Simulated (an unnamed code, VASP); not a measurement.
**GaP in VASP and in the unnamed code**

```
Ga P
1.0
     3.79900    0.00000    0.00000
    -1.89950    3.29003    0.00000
     0.00000    0.00000    6.26507
Ga P
2 2
Direct
  0.66667 0.33333 0.50011
  0.33333 0.66667 0.00011
  0.66667 0.33333 0.87389
  0.33333 0.66667 0.37389
```

Measurements of this composition are mostly on another form, of space group No. 216.

Alike in both runs: functional LDA; k mesh 9 × 9 × 4; occupations gaussian, width 0.02 eV; no spin polarisation.

The unnamed code relaxed the structure, and its values are those at the end. VASP's run is a single point on that final structure, the one shown.

|  | VASP | unnamed code |
| --- | --- | --- |
| version | VASP 6.6.1 | unnamed code |
| potentials or method | VASP PAW LDA potentials, release 64 (Ga_d, P) | scalar-relativistic, plane waves, PAW |
| plane-wave cutoff (eV) | 520 | 420 |
| valence electrons in the cell | 36 | 36 |

|  | VASP | unnamed code | unnamed code less VASP |
| --- | --- | --- | --- |
| gap on the k mesh at the Fermi level (eV) | 1.30 | 1.29 | -0.015 |
| least direct gap on the mesh (eV) | 1.30 | 1.29 | -0.015 |
| pressure (GPa) | 0.2 | 0.0 | -0.25 |

Caveats: an odd mesh through Γ misses points on the zone boundary, where band edges often lie. LDA gaps usually lie below the measured ones, often by a third to a half.

How long it took:

- unnamed code: 52 s of wall time on 1 thread of an Arm Neoverse V1, started by `dft run input.yaml --threads 1 --pin off --max-ram 3072MiB --backend cpu --events-out ev --progress --plain --runs-dir out`.

Each time is that of a single run on a host shared with other jobs, which can slow it. The unnamed code's time covers its whole relaxation, of 5 steps. The unnamed code was a development build.
